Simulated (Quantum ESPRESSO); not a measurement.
Crystal: SrTe.

```
Te Sr
1.0
     4.08792    0.00000    0.00000
     0.00000    4.08792    0.00000
     0.00000    0.00000    4.08792
Te Sr
1 1
Direct
  0.50000 0.50000 0.50000
  0.00000 0.00000 0.00000
```

The cell comes from a database or a generator and needn't be the stable form of this composition.

| Property | Result |
| --- | --- |
| Program | Quantum ESPRESSO 7.5 |
| Task | single point |
| Functional | PBE |
| Potentials or basis | SSSP 1.3 efficiency PBE |
| Cutoff | 748 eV |
| Density cutoff | 5987 eV |
| k mesh | 7 × 7 × 7 |
| Occupations | fermi-dirac, width 0.05 eV |
| Spin | no spin polarisation |

On this cell: pressure -0.1 GPa; largest force zero by symmetry; band gap on the k mesh 0.84 eV, direct.

The same run follows on a disturbed copy (atoms moved at random, drawn with an rms of 0.05 Å):

```
Te Sr
1.0
     4.08792    0.00000    0.00000
     0.00000    4.08792    0.00000
     0.00000    0.00000    4.08792
Te Sr
1 1
Direct
  0.50365 0.49729 0.49736
  0.00154 0.98420 0.99645
```

Task: What does the disturbed cell give?

Result: The energy moves by +0.7 meV/atom; pressure 0.0 GPa; largest force 0.049 eV/Å; band gap on the k mesh 0.85 eV, direct.

Forces on the atoms (eV/Å):
```
Te  -0.008 -0.048 -0.003
Sr   0.008  0.048  0.003
```

Caveats: spin-orbit coupling is left out, which moves the levels of the heavy elements; an odd mesh through Γ misses points on the zone boundary, where band edges often lie.

Timing: of two timed runs behind this (PBE single point; inputs of 2 atoms), the shorter took 22 s of wall time and the longer 77 s, on one thread of Intel Xeon Platinum 8488C (Sapphire Rapids). Launch command of the longer: `OMP_NUM_THREADS=1 pw.x -in pw.in > pw.out`. The hosts were shared with other jobs, which can slow a run.
